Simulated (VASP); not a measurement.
Crystal: BaCeO3.

```xyz
5
Lattice="4.3449 0.0000 0.0000 0.0000 4.3449 0.0000 0.0000 0.0000 4.3449" Properties=species:S:1:pos:R:3 pbc="T T T"
Ba    0.0000    0.0000    0.0000
Ce    2.1724    2.1724    2.1724
O     2.1724    2.1724    0.0000
O     0.0000    2.1724    2.1724
O     2.1724    0.0000    2.1724
```

* Program: VASP 6.6.1
* Task: relaxation of cell and atoms
* Functional: PBE
* Potentials or basis: VASP PAW PBE potentials, release 64 (Ba_sv, Ce, O)
* Cutoff: 600 eV
* k mesh: 4 × 4 × 4
* Occupations: fermi-dirac, width 0.1 eV
* Spin: no spin polarisation

At the start: pressure 11.6 GPa; volume 16.40 Å³/atom.

Question: Where does the relaxation end?

Answer: Over 7 steps the energy falls by 50.3 meV/atom and the volume is 17.89 Å³/atom (+9.0 %); space group Pm-3m (No. 221, to 0.05 Å).

Step by step:
| step | energy change (eV) | largest force (eV/Å) | pressure (GPa) | volume (Å³) |
| --- | --- | --- | --- | --- |
| 1 | 0.0000 | 0.0000 | 11.59 | 82.02 |
| 2 | -0.0669 | 0.0000 | -7.42 | 96.93 |
| 3 | -0.2516 | 0.0000 | -0.10 | 89.59 |
| 4 | -0.2516 | 0.0000 | 0.12 | 89.44 |
| 5 | -0.2516 | 0.0000 | 0.10 | 89.44 |
| 6 | -0.2516 | 0.0000 | 0.09 | 89.44 |
| 7 | -0.2516 | 0.0000 | 0.07 | 89.44 |

Final structure:
```xyz
5
Lattice="4.4721 0.0000 0.0000 0.0000 4.4721 0.0000 0.0000 0.0000 4.4721" Properties=species:S:1:pos:R:3 pbc="T T T"
Ba    0.0000    0.0000    0.0000
Ce    2.2361    2.2361    2.2361
O     2.2361    2.2361    4.4721
O     0.0000    2.2361    2.2361
O     2.2361    0.0000    2.2361
```

Caveat: without U or exact exchange the f levels are misplaced, which can shift volumes.

Time and hardware: the PBE cell relaxation behind this (5 atoms in its input) took 4.2 min (wall time) on one MPI rank of Intel Xeon Platinum 8488C (Sapphire Rapids). Launch command: `mpirun -np 1 vasp_std > vasp.out`. The host was shared with other jobs, which can slow a run.
